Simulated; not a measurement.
## Ba$_{2}$HN: settings compared

Run with:

```bash
dft run input.yaml --threads 1 --pin off --max-ram 2560MiB --backend cpu --events-out ev --progress --plain --runs-dir out
```

input.yaml:

```yaml
crystal:
  lattice:
    - [4.030669, 0.0, 0.0]
    - [-2.015335, 3.490664, 0.0]
    - [0.0, -2.327106, 6.838922]
  atoms:
    - { symbol: "N", position: [0.5, 0.0, 0.5] }
    - { symbol: Ba, position: [0.24004, 0.48008, 0.72012] }
    - { symbol: Ba, position: [0.75996, 0.51992, 0.27988] }
    - { symbol: H, position: [0.0, 0.0, 0.0] }
  symmetry: { tolerance: 0.0003 }
kpoints:
  mp_grid: { grid: [5, 5, 5], shift: [0, 0, 0] }
magnetization:
  spin_polarized: false
scf:
  occupations: { method: fermi_dirac }
hamiltonian:
  pseudopotentials: { kind: paw }
  xc: pbe
basis:
  ecutwfc: 420
output:
  forces: true
  stress: true
  eigenvalues: true
  write_density: true
  write_potential: true
  elf: true
  volumetric_format: npy
```

Origin of the cell: a database entry, scaled a little.

The smearing width isn't typed, so it takes its default of 0.1 eV.

Output of this run (shortened):

```
Warning: crystal.lattice misses the space group found at crystal.symmetry.tolerance 3.0e-4 in a digit that the deck types, which is why this is a warning: making the lattice exact moves one o […]
Pseudopotentials: kind: paw
Pseudopotential: N, paw, valence charge 5, recommended cutoff 420 eV (normal), N.paw
Pseudopotential: Ba, paw, valence charge 10, recommended cutoff 420 eV (normal), Ba.paw
Pseudopotential: H, paw, valence charge 1, recommended cutoff 420 eV (normal), H.paw
Functional definition: PBE
  exchange = pbe_x(kappa = kappa, mu = beta*pi^2/3)
  correlation = pbe_c(beta = beta)
Crystal: 4 atoms, lattice volume = 96.222 Å³
Basis set: ecut = 420 eV, 1895 PW (Γ), exchange–correlation on 54×54×100 points (8 copies of the dense FFT grid, shifted against one another)
Bands: 17, of which v1, the nominal top of the filled ones, is band 13 counted from 1 (12 counted from 0)
Symmetry: 12 space group operations
[… 8 lines left out …]
Initial density: superposition of atomic densities (neutral atoms: chi_scale 0, normalization atom), corrected by the library's trained network
Functional: x = pbe(κ = 0.804, μ = 0.219515), c = pbe(β = 0.066725)
SCF iter   1: F=—  HF=-12300.989603 eV  Δρ=1.43e-3  dr2=1.92e-3
SCF iter   2: F=—  HF=-12300.989656 eV  Δρ=7.82e-4  dr2=9.94e-4
SCF iter   3: F=—  HF=-12300.989778 eV  Δρ=5.11e-4  dr2=3.07e-4
SCF iter   4: F=—  HF=-12300.989875 eV  Δρ=3.06e-4  dr2=1.04e-4
SCF iter   5: F=—  HF=-12300.989878 eV  Δρ=1.02e-4  dr2=1.21e-5
SCF iter   6: F=—  HF=-12300.989894 eV  Δρ=1.22e-5  dr2=1.67e-7
SCF iter   7: F=-12300.989895 eV  HF=-12300.989895 eV  Δρ=3.45e-6  dr2=1.55e-8
SCF 1 converged in 7 iterations: F = -12300.989895 eV  dr2 = 1.55e-8
SCF converged after 7 iterations
Free energy (F): -12300.989895 eV
Harris-Foulkes:  -12300.989895 eV  (|F-HF|=7.08e-10)
Internal energy: -12300.988874 eV  (E = F + TS)
E sigma→0 (E₀):  -12300.989384 eV
Entropy (-TS):   -0.001020 eV (-0.255 meV/atom)
Fermi energy:    8.390844 eV
--- Per-component energies (eV) ---
  E_band       = -80.838303
  E_kinetic    = 479.257177
  E_local      = -903.986237  (includes V_loc(G=0)·N_el)
  E_nonlocal   = 161.487787
  E_hartree    = 316.867345
  E_xc         = -406.574971
  E_vxc        = -361.033269  (∫ρ·V_xc dr)
  E_paw        = -10578.712166  (= ΣΔE_a)
  E_vpaw       = -90.297261  (= ΣTr[D̂ρ^β])
  E_aug_tail   = -0.001005  (compensation charges beyond the density's cutoff)
  E_ewald      = -1369.326804
  E_smearing   = -0.001020  (= −TS)
  Σ components = -12300.989895   (vs F -12300.989895, Δ=0.00e0)
--- Forces (eV/Å), atoms counted from 1 ---
  atom   1  N     -0.000000    -0.000000     0.000000
  atom   2  Ba     0.000000    -0.000000    -0.089612
  atom   3  Ba    -0.000000     0.000000     0.089612
  atom   4  H      0.000000     0.000000     0.000000
  max |Σ_I F_I| component: 6.94e-18 eV/Å
--- Stress (GPa, compression-positive) ---
       -0.069843       0.000000      -0.000000
        0.000000      -0.069843       0.000000
       -0.000000       0.000000       0.236350
  P = ⅓ Tr σ = 0.0322 GPa (0.322 kbar)
```

The same input was run again with these changes:

1. `accuracy` default → medium; `basis.xc_grid` default → 1
2. `scf.occupations.method` fermi_dirac → cold; `scf.occupations.width` default → 0.1; `hamiltonian.dispersion` default → d4
3. `scf.occupations.method` fermi_dirac → cold; `scf.occupations.width` default → 0.01
4. `scf.algorithm` default → density_mixing

```tsv
run	end	SCF iterations	P (GPa)	max force component (eV/Å)	moment (μB)	ΔE(σ→0) (meV/atom)
base	converged	7	0.03	0.090	–	0
1	converged	7	0.03	0.090	–	0.00
2	converged	7	-1.07	0.124	–	–
3	converged	7	0.03	0.090	–	-0.10
4	converged	7	0.03	0.090	–	0.00
```

Energies are compared only where functional, datasets, charge and starting cell are the same.

Time of the base run: 2.7 s on 1 thread of Arm Neoverse V2, with other jobs on the host, peak memory 0.34 GiB, from the program's own first density.
